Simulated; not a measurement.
All numbers below come from an electronic-structure code, DFT, r2SCAN, PAW with the program's default frozen-core files, scalar-relativistic.

Fixed geometries (conventional cell, sites, source; prototypes and MP cells may be hypothetical) and settings:

NiBi: P6_3/mmc, a = 4.12 Å, b = 4.12 Å, c = 5.24 Å, α = 90.00°, β = 90.00°, γ = 120.00°; Ni 2a (0.000 0.000 0.500), Bi 2c (0.333 0.667 0.250); MP-relaxed cell mp-999318; 9×9×6 k mesh, smearing 0.03 eV, no spin
NiSe: P6_3/mmc, a = 3.66 Å, b = 3.66 Å, c = 5.25 Å, α = 90.00°, β = 90.00°, γ = 120.00°; Ni 2a (0.000 0.000 0.000), Se 2c (0.333 0.667 0.250); MP-relaxed cell mp-662; 10×10×6 k mesh, smearing 0.05 eV, no spin
NiS: P6_3/mmc, a = 3.44 Å, b = 3.44 Å, c = 5.18 Å, α = 90.00°, β = 90.00°, γ = 120.00°; Ni 2a (0.000 0.000 0.500), S 2d (0.333 0.667 0.750); MP-relaxed cell mp-594; 14×14×8 k mesh, smearing 0.08 eV, no spin
NiSb: P6_3/mmc, a = 3.93 Å, b = 3.93 Å, c = 5.12 Å, α = 90.00°, β = 90.00°, γ = 120.00°; Ni 2a (0.000 0.000 0.000), Sb 2c (0.333 0.667 0.250); MP-relaxed cell mp-810; 10×10×7 k mesh, smearing 0.08 eV, no spin
TiNi: P-1, a = 2.80 Å, b = 4.17 Å, c = 4.67 Å, α = 90.11°, β = 95.55°, γ = 90.02°; Ti 2i (0.435 0.250 0.712), Ni 2i (0.979 0.751 0.822); MP-relaxed cell mp-1179013; 12×8×7 k mesh, smearing 0.05 eV, no spin

Semilocal functionals give too small gaps and can close them; gaps under 0.4 eV may also close off the mesh.

No spin–orbit coupling, which matters for the heavy atoms here.

The table gives the Bader charge on Ni.

```tsv
compound	charge	gap
NiBi (P6_3/mmc)	-0.18 e	none
NiSe (P6_3/mmc)	+0.43 e	none
NiS (P6_3/mmc)	+0.63 e	none
NiSb (P6_3/mmc)	-0.20 e	none
TiNi (P-1)	-1.30 e	none
```

Time and hardware: 5 timed runs behind this (inputs of 4 atoms) took 52 s to 2.7 min of wall time each (median 66 s), on one thread of AMD EPYC 7R43 (Zen 3) or Arm Neoverse V2 (where recorded). Launch command of the longest: `dft run input.yaml --threads 1 --pin off --max-ram 4096MiB --backend cpu --events-out ev --progress --plain --runs-dir out`. Some hosts were shared with other jobs. The program was a development build.
